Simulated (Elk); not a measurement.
# Ru: largest V_zz against volume scale

Results calculated with Elk 11.2.3 patched, not measured. All-electron APW+lo DFT of a crystal at fixed atoms, scaled to volume_scale times the given cell; pressure positive in compression, energy less spherical unpolarised free atoms, largest_vzz the field gradient of largest size among the nuclei.

The cell before it is scaled or strained (space group P6_3/mmc, No. 194):
```
cell vectors (Å)
   2.7058     0.0000     0.0000
  -1.3529     2.3433     0.0000
   0.0000     0.0000     4.2819
atoms (fractions of the cell vectors)
Ru  0.33333  0.66667  0.25000
Ru  0.66667  0.33333  0.75000
```

Settings of every row: method all-electron APW+lo; functional PBE; relativity scalar; k mesh 14x14x8; filling fermi-dirac; smearing width 0.0272 eV; radius times cutoff 8; density cutoff 16 1/bohr; wave l max 10; potential l max 7; inner l max 3; radial mesh scale 2; empty states per atom 8; radial step 4; loop limit 120; point nuclei yes; added local orbitals none.

Atom:
```csv
element,start moment (sign of the seed field),sphere radius (Å)
Ru,0,1.2171
Ru,0,1.2171
```

Limits: field gradient without spin-orbit coupling on heavy atoms; no gap: field gradients move with the k mesh.

```csv
row,volume scale,V (Å³/atom),largest V_zz (1e21 V/m^2)
1,0.94,12.76,-1.358
2,0.96,13.032,-1.307
3,0.97,13.167,-1.278
4,0.98,13.303,-1.253
5,0.99,13.439,?
6,1,13.575,-1.2
7,1.01,13.71,-1.172
8,1.02,13.846,-1.148
9,1.03,13.982,-1.125
10,1.04,14.118,-1.097
11,1.06,14.389,-1.055
```

Question: what largest V_zz should row 5 give?

Worked fit of largest V_zz. Take t = volume scale − 1. The shown rows have t = -0.06, -0.04, -0.03, -0.02, 0, 0.01, 0.02, 0.03, 0.04, 0.06. Their means are 0.001 and -1.1993 1e21 V/m^2; the sums about the means are S_tt = 0.01309 and S_ty = 0.03354, whose ratio is the slope. Least squares give largest V_zz = −1.2019 + 2.562 × t 1e21 V/m^2. The rows lie off it by -0.002, -0.003, 0.001, 0.000, 0.002, 0.004, 0.003, 0.000, 0.002, -0.007 (root mean square 0.0031 1e21 V/m^2). The withheld row has t = -0.01, so the fit gives −1.2019 + 2.562 × (-0.01) = -1.228 1e21 V/m^2.

The calculation gave -1.228 1e21 V/m^2. The fit meets it to the printed digit.

Cost: 11 timed runs behind this (inputs of 2 atoms) took 47 s to 2.1 min of wall time each (median 77 s), on one thread of Arm Neoverse N1 or Intel Xeon Platinum 8375C (Ice Lake), where recorded. Launch command of the longest: `OMP_NUM_THREADS=1 elk`. Some hosts were shared with other jobs.
